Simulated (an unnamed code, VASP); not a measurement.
# TiH: VASP beside the unnamed code

The input INCAR:

```
PREC     = Accurate       # precision mode
ENCUT    = 520            # plane-wave cutoff, eV
EDIFF    = 1E-7           # SCF threshold, eV
ISMEAR   = -1             # smearing method
SIGMA    = 0.05           # smearing width, eV
LREAL    = False          # projectors in reciprocal space
LASPH    = True           # aspherical terms in the spheres
NELM     = 100            # most SCF steps
ALGO     = Normal         # electronic algorithm
ISIF     = 2              # what is computed and relaxed
LWAVE    = False          # write WAVECAR
LCHARG   = False          # write CHGCAR
GGA      = PE             # functional
NBANDS   = 21             # bands
```

KPOINTS

```
regular mesh
0
Gamma
  9 9 6
```

Contents of POSCAR:

```
TiH
1.0
    2.9862801033      0.0000000000      0.0000000000
    0.0000000000      2.9862801033      0.0000000000
    0.0000000000      0.0000000000      4.6282544853
Ti H
2 2
Direct
    0.0000000000      0.5000000000      0.0000000000
    0.5000000000      0.0000000000      0.5000000000
    0.0000000000      0.0000000000      0.7500000000
    0.0000000000      0.0000000000      0.2500000000
```

Contents of input.yaml:

```yaml
crystal:
  lattice:
    - [2.9862801033, 0.0, 0.0]
    - [0.0, 2.9862801033, 0.0]
    - [0.0, 0.0, 4.6282544853]
  atoms:
    - { symbol: Ti, position: [0.0, 0.5, 0.0] }
    - { symbol: Ti, position: [0.5, 0.0, 0.5] }
    - { symbol: H, position: [0.0, 0.0, 0.75] }
    - { symbol: H, position: [0.0, 0.0, 0.25] }
hamiltonian:
  xc: pbe
  pseudopotentials: { kind: paw }
kpoints:
  mp_grid: { grid: [9, 9, 6] }
scf:
  occupations: { method: fermi_dirac, width: 0.05 }
output:
  forces: true
  stress: true
  eigenvalues: true
```

Change from the starting cell: volume scaled by 1.04.

Alike in both runs: task single point; functional PBE; k mesh 9 × 9 × 6; occupations fermi-dirac, width 0.05 eV; no spin polarisation.

|  | VASP | unnamed code |
| --- | --- | --- |
| version | VASP 6.6.1 | unnamed code |
| potentials or method | VASP PAW PBE potentials, release 64 (Ti_sv, H) | unnamed-code PAW |
| plane-wave cutoff (eV) | 520 | 420 |
| valence electrons in the cell | 26 | 26 |

|  | VASP | unnamed code | unnamed code less VASP |
| --- | --- | --- | --- |
| gap on the k mesh at the Fermi level (eV) | none | none | - |
| pressure (GPa) | -3.8 | -3.7 | +0.04 |
| largest component of the traceless stress (GPa) | 0.28 | 0.26 | -0.015 |

A gap of «none» marks a metal or a gap that the smearing closes. The functional is the same, so the differences come from potentials, cutoffs and numerics.

Time and hardware:

- unnamed code: 0.95 s of wall time on 2 threads of an Intel Xeon Platinum 8375C (Ice Lake), started by `dft run input.yaml --threads 2 --pin off --max-ram 5120MiB --backend cpu --events-out ev --progress --plain --runs-dir out`.

Each run was timed once on a shared host, so it is rough. A time includes anything else that the run computed. The unnamed code was a development build. These times show the scale of the cost.
